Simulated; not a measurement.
Run this with the program through its Python package and show what comes out.

`dfpt.py`:
```python
from pathlib import Path

import dft as az
import numpy as np

lattice = az.Lattice.of(
    (0.0, 3.2825, 3.2825),
    (3.2825, 0.0, 3.2825),
    (3.2825, 3.2825, 0.0),
)
sites = [
    ("La", (0.0, 0.0, 0.0)),
    ("Bi", (0.5, 0.5, 0.5)),
]
cell = az.Crystal(lattice=lattice)
for symbol, position in sites:
    cell = cell.atom(symbol, position)

calculation = (
    cell.calculation()
    .functional("PBE")
    .pseudopotentials("paw")
    .occupations("fermi_dirac")
    .kpoints(6, 6, 6)
    .phonons("dfpt", points=[(0, 0, 0), (0.5, 0, 0), (0.5, 0, 0.5)])
)
out = calculation.run(threads=1, runs_dir="runs")
ph = out.phonons

for q in ph.qpoints:
    thz = np.asarray(q.omega_inv_cm) / 33.35641
    print("q = ({:.2f}, {:.2f}, {:.2f})".format(*q.q_frac), np.round(thz, 2) + 0.0, "THz")
```

Output of `python dfpt.py`:
```text
DeckWarning: basis.ecutwfc = 420 eV, auto-derived from the records' recommended cutoffs: set by La (normal level)
q = (0.00, 0.00, 0.00) [0.   0.   0.   3.31 3.31 3.31] THz
q = (0.50, 0.00, 0.00) [2.43 2.43 2.81 2.83 2.83 4.09] THz
q = (0.50, 0.00, 0.50) [1.36 1.36 1.72 3.41 3.41 3.75] THz
```
(Warnings from the package without file and line.)

Caveats:
- The cell isn't relaxed first, so the values belong to this volume.
- The mesh is modest for a metal, so energies can be off by several to tens of meV an atom and pressures by half a GPa or more; differences at equal mesh fare better.
- Of the deposited cell: the entry's cell lengths or inner coordinates differ somewhat from later room-temperature determinations.
- Spin-orbit coupling, which matters for elements this heavy, is left out.
- The starting cell is as deposited in a crystallographic database; the results hold for this polymorph, which needn't be the stable one.
- The structure is taken as given; imaginary modes can come from an unrelaxed or unstable start. Phonons of metals also depend on mesh and smearing.
- It ran for 35 s on 1 thread of Intel(R) Xeon(R) Platinum 8559C (Emerald Rapids) (shared host), peak memory 0.71 GiB.

(Lines on the test bed's own set-up are left out of the output.)
